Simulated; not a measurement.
# BeSe: input, output and frames of a trajectory

Level of theory: DFT PBE, scalar-relativistic, plane waves, PAW. Settings: plane waves to 420 eV, k-mesh 2×2×2 (shifted by 0.5, 0.5, 0.5 steps), Fermi–Dirac smearing 0.1 eV. The mesh is coarse. No spin polarisation.

16 atoms, starting at 1.04 times the perfect crystal's volume (space group F-43m, the cell as given, not relaxed at this level); Langevin thermostat at 1200 K (friction 0.005 fs⁻¹), fixed cell; 60 steps of 3 fs. The run is short and not equilibrated. The time step is on the long side.

The run converged.

Command:
```bash
dft run input.yaml --threads 4 --pin off --max-ram 5120MiB --backend cpu --events-out ev --progress --plain --runs-dir out
```

Input:
```yaml
crystal:
  lattice:
    - [-5.1367181774, -5.1367181774, 0.0]
    - [-5.1367181774, 0.0, -5.1367181774]
    - [0.0, -5.1367181774, -5.1367181774]
  atoms:
    - { symbol: Be, position: [0.5, 0.5, 0.5] }
    - { symbol: Be, position: [0.0, 0.5, 0.5] }
    - { symbol: Be, position: [0.5, 0.0, 0.5] }
    - { symbol: Be, position: [0.0, 0.0, 0.5] }
    - { symbol: Be, position: [0.5, 0.5, 0.0] }
    - { symbol: Be, position: [0.0, 0.5, 0.0] }
    - { symbol: Be, position: [0.5, 0.0, 0.0] }
    - { symbol: Be, position: [0.0, 0.0, 0.0] }
    - { symbol: Se, position: [0.125, 0.125, 0.125] }
    - { symbol: Se, position: [0.625, 0.125, 0.125] }
    - { symbol: Se, position: [0.125, 0.625, 0.125] }
    - { symbol: Se, position: [0.625, 0.625, 0.125] }
    - { symbol: Se, position: [0.125, 0.125, 0.625] }
    - { symbol: Se, position: [0.625, 0.125, 0.625] }
    - { symbol: Se, position: [0.125, 0.625, 0.625] }
    - { symbol: Se, position: [0.625, 0.625, 0.625] }
basis:
  ecutwfc: 420
kpoints:
  mp_grid: { grid: [2, 2, 2], shift: [0.5, 0.5, 0.5] }
hamiltonian:
  xc: pbe
scf:
  occupations: { method: fermi_dirac, width: 0.1034 }
  lower_state_search: "off"
  convergence: { dr2_threshold: 1.0e-07 }
output:
  forces: true
  stress: true
md:
  timestep: 3.0
  n_steps: 60
  ensemble: nvt_langevin
  temperature: 1200.0
  initial_velocities: maxwell_boltzmann
  seed: 37924
  friction: 0.005
```

Output (its end):
```
...
md step    60: t =   180.00 fs T =   751.8 K  F+E_penalty+E_count = -44504.98714723 eV  E_kin = 1.554809 eV  P_inst = 3.6649 GPa (7 SCF iters)
SCF converged after 7 iterations
Free energy (F): -44504.987147 eV
Harris-Foulkes:  -44504.987147 eV  (|F-HF|=4.88e-9)
Internal energy: -44504.987144 eV  (E = F + TS)
E sigma→0 (E₀):  -44504.987146 eV
Entropy (-TS):   -0.000003 eV (-0.000 meV/atom)
Fermi energy:    8.438161 eV
--- Per-component energies (eV) ---
  E_band       = -3055.246987
  E_kinetic    = 1115.388809
  E_local      = -20251.260896  (includes V_loc(G=0)·N_el)
  E_nonlocal   = -4734.509811
  E_hartree    = 10010.612743
  E_xc         = -993.555405
  E_vxc        = -954.638239  (∫ρ·V_xc dr)
  E_paw        = -15762.722284  (= ΣΔE_a)
  E_vpaw       = 1748.553963  (= ΣTr[D̂ρ^β])
  E_aug_tail   = -0.004749  (compensation charges beyond the density's cutoff)
  E_ewald      = -13888.935551
  E_smearing   = -0.000003  (= −TS)
  E_closure    = 0.000000  (closes the sum)
  Σ components = -44504.987147   (vs F -44504.987147, Δ=0.00e0)
--- Forces (eV/Å), atoms counted from 1 ---
  atom   1  Be    -1.22426091     0.32333546    -0.46914196
  atom   2  Be     0.98301181     0.72059031     1.12466470
  atom   3  Be    -0.04696120     0.07313502     1.09153579
  atom   4  Be     0.27054783    -1.16180464    -1.56014581
  atom   5  Be    -1.39555629    -0.64147776     0.31120340
  atom   6  Be     0.64247066     0.08551118     0.09425620
  atom   7  Be    -0.54467576     0.27331042    -0.63664798
  atom   8  Be     1.25281569     1.24194329     1.26483120
  atom   9  Se    -1.45359998     0.61100757    -0.92359642
  atom  10  Se     0.73910260    -0.41472240     1.23096065
  atom  11  Se     0.80899183     0.25563862    -1.70991333
  atom  12  Se     0.21932222    -2.36909996     0.44286420
  atom  13  Se    -0.74759625     0.80864077    -0.32184652
  atom  14  Se     0.01990461    -0.21456184    -1.39889092
  atom  15  Se    -0.93950853    -0.76075064     1.28527886
  atom  16  Se     1.41600982     1.16931202     0.17458113
  max |Σ_I F_I| component: 1.82e-5 eV/Å
--- Stress (GPa, compression-positive) ---
        3.435612      -0.185376      -0.096186
       -0.185377       3.017050      -0.536236
       -0.096185      -0.536230       2.704237
  P = ⅓ Tr σ = 3.0523 GPa (30.523 kbar)
--- MD trajectory: 60 steps, t = 0.0 → 180.0 fs ---
  final state: T = 751.8 K   F+E_penalty+E_count = -44504.98714723 eV   E_kin = 1.554809 eV
```

Frames along the run (Å, eV/Å; dE is the potential energy from the first frame):

```xyz
16
Lattice="-5.137 -5.137 0.000 -5.137 0.000 -5.137 0.000 -5.137 -5.137" Properties=species:S:1:pos:R:3:forces:R:3 pbc="T T T" time_fs=0.00 dE_eV=0.0000 T_K=1125
Be   -5.137   -5.137   -5.137    0.023    0.023    0.023
Be   -2.568   -2.568   -5.137    0.023    0.023    0.023
Be   -2.568   -5.137   -2.568    0.023    0.023    0.023
Be    0.000   -2.568   -2.568    0.023    0.023    0.023
Be   -5.137   -2.568   -2.568    0.023    0.023    0.023
Be   -2.568    0.000   -2.568    0.023    0.023    0.023
Be   -2.568   -2.568    0.000    0.023    0.023    0.023
Be    0.000    0.000    0.000    0.023    0.023    0.023
Se   -1.284   -1.284   -1.284   -0.023   -0.023   -0.023
Se   -3.853   -3.853   -1.284   -0.023   -0.023   -0.023
Se   -3.853   -1.284   -3.853   -0.023   -0.023   -0.023
Se   -6.421   -3.853   -3.853   -0.023   -0.023   -0.023
Se   -1.284   -3.853   -3.853   -0.023   -0.023   -0.023
Se   -3.853   -6.421   -3.853   -0.023   -0.023   -0.023
Se   -3.853   -3.853   -6.421   -0.023   -0.023   -0.023
Se   -6.421   -6.421   -6.421   -0.023   -0.023   -0.023
16
Lattice="-5.137 -5.137 0.000 -5.137 0.000 -5.137 0.000 -5.137 -5.137" Properties=species:S:1:pos:R:3:forces:R:3 pbc="T T T" time_fs=15.00 dE_eV=1.3863 T_K=670
Be   -5.255   -5.037   -5.077    0.719   -0.465   -0.502
Be   -2.476   -2.663   -4.986   -0.661    0.649   -1.682
Be   -2.763   -5.236   -2.441    0.918    0.466   -0.349
Be    0.071   -2.599   -2.681   -0.583   -0.334    0.452
Be   -4.921   -2.404   -2.548   -2.281   -1.223    0.916
Be   -2.550   -0.144   -2.665   -0.382    1.460    0.406
Be   -2.405   -2.472   -0.165   -0.918   -1.029    1.602
Be    0.078    0.007   -0.004   -0.854    0.164   -0.129
Se   -1.286   -1.300   -1.411    1.368    0.601   -0.002
Se   -3.879   -3.753   -1.269    0.528   -0.607    0.398
Se   -3.874   -1.352   -3.869    1.141    1.139   -1.443
Se   -6.424   -3.801   -3.772    0.023    0.233   -0.417
Se   -1.334   -3.922   -3.837    0.771   -0.882    0.643
Se   -3.800   -6.492   -3.819   -0.368    0.783   -1.419
Se   -3.886   -3.782   -6.440    0.420   -1.096    0.462
Se   -6.439   -6.433   -6.463    0.158    0.142    1.062
16
Lattice="-5.137 -5.137 0.000 -5.137 0.000 -5.137 0.000 -5.137 -5.137" Properties=species:S:1:pos:R:3:forces:R:3 pbc="T T T" time_fs=27.00 dE_eV=1.2458 T_K=777
Be   -5.256   -5.096   -5.109    0.771    0.173   -0.039
Be   -2.479   -2.610   -5.077   -0.408   -0.190   -0.562
Be   -2.832   -5.243   -2.377    0.931    0.634   -0.650
Be    0.064   -2.612   -2.742   -0.875   -0.606    0.601
Be   -5.089   -2.427   -2.468   -0.256   -0.671   -0.749
Be   -2.563   -0.068   -2.708   -0.694    0.522    0.705
Be   -2.411   -2.514   -0.052   -0.122   -0.086    0.246
Be   -0.018    0.018   -0.093   -0.209   -0.166    0.397
Se   -1.256   -1.301   -1.474    0.281    0.214    0.564
Se   -3.877   -3.680   -1.251    0.197   -1.160    0.575
Se   -3.880   -1.399   -3.885    0.244    1.266   -0.675
Se   -6.440   -3.765   -3.726    0.538   -0.500   -1.012
Se   -1.383   -3.991   -3.824    0.508    0.055   -0.108
Se   -3.747   -6.545   -3.807   -0.812    1.339   -1.397
Se   -3.906   -3.745   -6.452    0.371   -1.463    0.414
Se   -6.439   -6.424   -6.487   -0.465    0.639    1.691
16
Lattice="-5.137 -5.137 0.000 -5.137 0.000 -5.137 0.000 -5.137 -5.137" Properties=species:S:1:pos:R:3:forces:R:3 pbc="T T T" time_fs=42.00 dE_eV=1.8731 T_K=621
Be   -5.107   -5.163   -5.162    0.188    0.070    0.478
Be   -2.539   -2.539   -5.275   -0.118   -0.396    1.059
Be   -2.721   -5.126   -2.391   -0.125   -0.075   -0.528
Be   -0.030   -2.726   -2.720   -0.422    0.399   -0.333
Be   -5.262   -2.643   -2.478    1.592    1.376   -0.225
Be   -2.726    0.132   -2.631    0.344   -1.370   -0.144
Be   -2.443   -2.590    0.161    0.096    0.696   -1.694
Be   -0.180   -0.007   -0.204    1.060   -0.108    1.050
Se   -1.218   -1.301   -1.512   -1.181   -0.179    0.485
Se   -3.874   -3.643   -1.208    0.025   -1.573    0.415
Se   -3.843   -1.409   -3.921   -0.605    1.158   -0.027
Se   -6.440   -3.744   -3.692    0.281   -2.280   -1.557
Se   -1.457   -4.090   -3.827    0.713    1.272   -1.030
Se   -3.729   -6.562   -3.835   -1.665    1.523    0.153
Se   -3.910   -3.762   -6.483   -0.137   -1.007    0.760
Se   -6.420   -6.396   -6.489   -0.046    0.495    1.140
16
Lattice="-5.137 -5.137 0.000 -5.137 0.000 -5.137 0.000 -5.137 -5.137" Properties=species:S:1:pos:R:3:forces:R:3 pbc="T T T" time_fs=54.00 dE_eV=1.8310 T_K=678
Be   -4.917   -5.181   -5.158   -1.146    0.015    0.343
Be   -2.543   -2.591   -5.314    0.104    0.166    0.757
Be   -2.650   -5.078   -2.485   -1.190   -0.832    1.074
Be   -0.172   -2.825   -2.815    0.686    1.116    0.409
Be   -5.156   -2.613   -2.563    0.648    1.125    0.170
Be   -2.776    0.110   -2.535    1.380   -1.481   -1.204
Be   -2.416   -2.502    0.108    0.336   -0.151   -1.181
Be   -0.177   -0.071   -0.106    1.290   -0.201    0.179
Se   -1.218   -1.303   -1.543   -1.029   -0.183    0.773
Se   -3.875   -3.671   -1.184    0.065   -1.341    0.119
Se   -3.807   -1.397   -3.956   -0.749    0.902    0.181
Se   -6.442   -3.774   -3.685    0.140   -1.430   -1.462
Se   -1.494   -4.139   -3.844    1.035    1.670   -2.110
Se   -3.752   -6.524   -3.867   -1.283    0.703    0.549
Se   -3.919   -3.794   -6.511   -0.726    0.067    0.692
Se   -6.415   -6.352   -6.471    0.439   -0.146    0.711
16
Lattice="-5.137 -5.137 0.000 -5.137 0.000 -5.137 0.000 -5.137 -5.137" Properties=species:S:1:pos:R:3:forces:R:3 pbc="T T T" time_fs=69.00 dE_eV=1.5322 T_K=881
Be   -4.938   -5.109   -5.114   -1.337    0.326    0.207
Be   -2.481   -2.658   -5.242   -0.059   -0.052   -0.426
Be   -2.724   -5.176   -2.431   -0.281   -0.033    0.088
Be   -0.152   -2.800   -2.851    0.562    0.630    0.301
Be   -4.924   -2.343   -2.613   -1.705   -1.559    1.104
Be   -2.547   -0.112   -2.591   -0.923    1.419   -0.692
Be   -2.397   -2.473   -0.150   -0.172   -0.593    1.092
Be   -0.022   -0.164    0.029   -0.078    0.613   -0.659
Se   -1.245   -1.290   -1.556    1.016   -0.986    1.300
Se   -3.862   -3.736   -1.138   -0.371   -0.615   -0.797
Se   -3.759   -1.375   -3.986    0.437    0.645   -0.325
Se   -6.448   -3.841   -3.734    1.218    0.625   -1.112
Se   -1.509   -4.166   -3.892    0.892    1.086   -0.780
Se   -3.804   -6.482   -3.904   -0.282   -0.330    0.201
Se   -3.931   -3.835   -6.552    0.640   -0.353    0.081
Se   -6.390   -6.303   -6.434    0.442   -0.825    0.415
16
Lattice="-5.137 -5.137 0.000 -5.137 0.000 -5.137 0.000 -5.137 -5.137" Properties=species:S:1:pos:R:3:forces:R:3 pbc="T T T" time_fs=84.00 dE_eV=1.9981 T_K=790
Be   -5.278   -4.945   -5.056    2.029   -1.072   -1.041
Be   -2.400   -2.716   -5.250   -0.811    0.325   -0.642
Be   -2.829   -5.211   -2.352    0.744   -0.304   -1.161
Be    0.027   -2.670   -2.857   -0.719   -0.210    0.297
Be   -4.977   -2.258   -2.448    0.060   -1.150   -0.520
Be   -2.463   -0.047   -2.745   -1.124    0.113    0.868
Be   -2.438   -2.613   -0.194    0.378    0.871    1.058
Be    0.069   -0.101    0.091   -0.964    0.148   -0.748
Se   -1.244   -1.320   -1.558    0.615   -0.526    1.173
Se   -3.850   -3.834   -1.101   -1.234    0.226   -1.156
Se   -3.679   -1.319   -4.012   -0.554   -0.817    0.673
Se   -6.426   -3.875   -3.831    0.124    2.753    0.585
Se   -1.532   -4.152   -3.964    1.333    0.620    0.666
Se   -3.865   -6.430   -3.944    0.147    0.083   -0.194
Se   -3.945   -3.882   -6.595    0.831   -0.024    0.384
Se   -6.342   -6.263   -6.374   -0.855   -1.035   -0.244
16
Lattice="-5.137 -5.137 0.000 -5.137 0.000 -5.137 0.000 -5.137 -5.137" Properties=species:S:1:pos:R:3:forces:R:3 pbc="T T T" time_fs=96.00 dE_eV=1.9821 T_K=826
Be   -5.275   -4.945   -5.122    1.871   -0.654   -0.473
Be   -2.419   -2.681   -5.359   -0.833    0.048    0.252
Be   -2.800   -5.185   -2.481    0.642   -0.211   -0.441
Be    0.047   -2.574   -2.798   -0.728   -0.712    0.037
Be   -5.019   -2.269   -2.401    0.873   -1.173   -1.148
Be   -2.567    0.060   -2.731    0.134   -0.692    0.565
Be   -2.483   -2.640   -0.030   -0.028    0.980   -0.385
Be   -0.066   -0.021    0.019    0.241   -1.090   -0.467
Se   -1.229   -1.368   -1.557   -0.544    0.370    1.364
Se   -3.862   -3.895   -1.118   -0.673    0.925   -1.198
Se   -3.631   -1.273   -4.034   -1.690   -0.732    0.518
Se   -6.405   -3.847   -3.885    0.072    2.118    1.534
Se   -1.534   -4.125   -4.005    0.855    1.164    0.718
Se   -3.925   -6.389   -3.986    0.645   -0.161    0.029
Se   -3.956   -3.923   -6.621    0.717    0.739    0.323
Se   -6.313   -6.269   -6.335   -1.554   -0.920   -1.228
16
Lattice="-5.137 -5.137 0.000 -5.137 0.000 -5.137 0.000 -5.137 -5.137" Properties=species:S:1:pos:R:3:forces:R:3 pbc="T T T" time_fs=111.00 dE_eV=2.2054 T_K=833
Be   -4.952   -5.101   -5.238   -2.124    1.186    0.211
Be   -2.620   -2.617   -5.487    0.355   -0.094    1.077
Be   -2.592   -5.178   -2.715   -0.769   -0.472    1.684
Be   -0.075   -2.595   -2.700    0.213   -0.859   -1.309
Be   -4.886   -2.422   -2.535   -0.570   -0.434   -0.131
Be   -2.605    0.041   -2.641    1.302   -0.295   -0.733
Be   -2.531   -2.514    0.113   -0.139   -0.365   -1.140
Be   -0.167   -0.128   -0.105    0.913    0.042    0.104
Se   -1.235   -1.405   -1.515   -1.559    0.813    1.409
Se   -3.882   -3.932   -1.175    0.406    0.700   -1.051
Se   -3.629   -1.226   -4.054   -1.760   -0.787    0.390
Se   -6.351   -3.774   -3.899    0.582    0.270    0.852
Se   -1.506   -4.062   -4.026    1.285    1.641   -0.574
Se   -3.989   -6.337   -4.036    1.706   -1.942    2.184
Se   -3.962   -3.959   -6.631    0.714    1.473   -0.466
Se   -6.323   -6.321   -6.286   -0.556   -0.878   -2.505
16
Lattice="-5.137 -5.137 0.000 -5.137 0.000 -5.137 0.000 -5.137 -5.137" Properties=species:S:1:pos:R:3:forces:R:3 pbc="T T T" time_fs=126.00 dE_eV=1.6471 T_K=1011
Be   -5.000   -5.056   -5.246   -1.584    0.278    0.199
Be   -2.709   -2.610   -5.392    0.650   -0.447    0.244
Be   -2.434   -5.257   -2.622   -1.066    0.126    0.425
Be   -0.192   -2.739   -2.790    0.876    0.173   -0.186
Be   -4.879   -2.670   -2.651   -0.427    1.201    0.224
Be   -2.401   -0.097   -2.721   -0.211    1.010   -0.077
Be   -2.551   -2.470    0.045   -0.528   -0.552   -0.435
Be   -0.051   -0.266   -0.159    0.215    1.306    0.310
Se   -1.285   -1.440   -1.450   -0.390    0.007    0.176
Se   -3.905   -3.932   -1.263    1.138   -0.137   -0.150
Se   -3.662   -1.228   -4.081   -1.304   -0.854    1.119
Se   -6.277   -3.689   -3.897   -0.597   -0.818   -0.115
Se   -1.431   -3.987   -4.039    0.366   -0.259   -0.443
Se   -4.003   -6.342   -4.016    1.444   -1.430    1.746
Se   -3.928   -3.971   -6.635    0.958    0.804   -1.083
Se   -6.391   -6.406   -6.290    0.459   -0.407   -1.954
16
Lattice="-5.137 -5.137 0.000 -5.137 0.000 -5.137 0.000 -5.137 -5.137" Properties=species:S:1:pos:R:3:forces:R:3 pbc="T T T" time_fs=138.00 dE_eV=1.9840 T_K=907
Be   -5.285   -4.908   -5.265    1.333   -1.330   -0.213
Be   -2.652   -2.624   -5.176    0.196   -0.862   -1.412
Be   -2.432   -5.245   -2.480   -1.102    0.262   -1.076
Be   -0.172   -2.847   -2.881    1.641    1.655    1.379
Be   -4.961   -2.677   -2.627    0.042    1.778    0.348
Be   -2.246   -0.098   -2.780   -1.107    0.600    0.243
Be   -2.635   -2.536   -0.052   -0.503    0.142    0.350
Be    0.117   -0.181   -0.127   -1.555    0.557   -0.629
Se   -1.341   -1.470   -1.406    1.001    0.251   -0.271
Se   -3.901   -3.930   -1.323    1.305   -0.104    0.038
Se   -3.711   -1.249   -4.093   -0.404   -0.414    2.401
Se   -6.242   -3.653   -3.908   -1.916   -0.593   -0.167
Se   -1.355   -3.953   -4.073   -0.602   -1.801   -0.095
Se   -3.982   -6.375   -3.952    0.427   -0.302    0.374
Se   -3.878   -3.981   -6.657    0.419    0.488   -0.132
Se   -6.434   -6.463   -6.313    0.823   -0.327   -1.139
16
Lattice="-5.137 -5.137 0.000 -5.137 0.000 -5.137 0.000 -5.137 -5.137" Properties=species:S:1:pos:R:3:forces:R:3 pbc="T T T" time_fs=153.00 dE_eV=1.5749 T_K=1113
Be   -5.392   -4.990   -5.345    1.629   -0.245    0.368
Be   -2.548   -2.724   -5.112   -0.913    0.094   -1.215
Be   -2.580   -5.154   -2.525    0.353   -0.599   -0.984
Be    0.067   -2.731   -2.755   -0.785    0.276    0.427
Be   -5.054   -2.325   -2.553    0.426   -0.690   -0.378
Be   -2.258    0.000   -2.786   -0.773   -0.190    0.314
Be   -2.757   -2.539   -0.049    0.339   -0.282    0.322
Be    0.065   -0.051   -0.159   -0.749   -0.977   -0.018
Se   -1.393   -1.487   -1.349    1.136    0.872   -0.852
Se   -3.914   -3.943   -1.400    0.362    1.269    0.104
Se   -3.750   -1.297   -4.033    0.036    0.379    0.759
Se   -6.232   -3.608   -3.927   -1.317   -0.687   -0.164
Se   -1.254   -3.964   -4.086    0.028   -0.783    1.667
Se   -3.954   -6.430   -3.844    0.195    0.790   -0.737
Se   -3.821   -3.994   -6.707    0.252   -0.050    1.121
Se   -6.471   -6.528   -6.366   -0.218    0.823   -0.735
16
Lattice="-5.137 -5.137 0.000 -5.137 0.000 -5.137 0.000 -5.137 -5.137" Properties=species:S:1:pos:R:3:forces:R:3 pbc="T T T" time_fs=165.00 dE_eV=1.8677 T_K=999
Be   -5.190   -5.115   -5.338    0.075    0.059    0.692
Be   -2.598   -2.793   -5.229   -0.015   -0.159    0.344
Be   -2.641   -5.175   -2.687    1.126    0.294    0.188
Be    0.130   -2.550   -2.492   -1.357   -0.551   -0.462
Be   -5.064   -2.131   -2.531    0.321   -2.322   -0.452
Be   -2.400    0.029   -2.780    0.570   -0.432   -0.408
Be   -2.747   -2.605    0.051    0.370   -0.563   -0.479
Be   -0.070   -0.120   -0.213    0.532   -0.248    0.006
Se   -1.403   -1.488   -1.324    0.242    0.922   -0.743
Se   -3.916   -3.942   -1.461   -0.012    0.936    0.720
Se   -3.788   -1.329   -3.963    0.678    0.710   -0.874
Se   -6.252   -3.588   -3.956   -0.571   -1.514    0.036
Se   -1.169   -3.992   -4.047   -0.974    0.372    1.231
Se   -3.920   -6.457   -3.774   -0.299    0.620   -1.721
Se   -3.773   -3.999   -6.731   -0.353   -0.081    1.769
Se   -6.512   -6.578   -6.409   -0.334    1.956    0.154
16
Lattice="-5.137 -5.137 0.000 -5.137 0.000 -5.137 0.000 -5.137 -5.137" Properties=species:S:1:pos:R:3:forces:R:3 pbc="T T T" time_fs=180.00 dE_eV=2.4739 T_K=752
Be   -4.924   -5.226   -5.173   -1.224    0.323   -0.469
Be   -2.645   -2.897   -5.293    0.983    0.721    1.125
Be   -2.446   -5.205   -2.819   -0.047    0.073    1.092
Be    0.045   -2.483   -2.292    0.271   -1.162   -1.560
Be   -4.978   -2.366   -2.539   -1.396   -0.641    0.311
Be   -2.434   -0.024   -2.901    0.642    0.086    0.094
Be   -2.705   -2.748    0.047   -0.545    0.273   -0.637
Be   -0.090   -0.231   -0.318    1.253    1.242    1.265
Se   -1.406   -1.467   -1.282   -1.454    0.611   -0.924
Se   -3.916   -3.931   -1.550    0.739   -0.415    1.231
Se   -3.820   -1.358   -3.921    0.809    0.256   -1.710
Se   -6.259   -3.599   -4.006    0.219   -2.369    0.443
Se   -1.089   -4.038   -3.970   -0.748    0.809   -0.322
Se   -3.899   -6.491   -3.722    0.020   -0.215   -1.399
Se   -3.725   -3.995   -6.726   -0.940   -0.761    1.285
Se   -6.583   -6.580   -6.445    1.416    1.169    0.175
```

Wall times with 16 atoms in the input: PBE single point, 2.5 s; PBE dynamics run, 2.6 min. They ran on 4 threads (processor not recorded). Each time covers all that its run computed. The program was a development build.
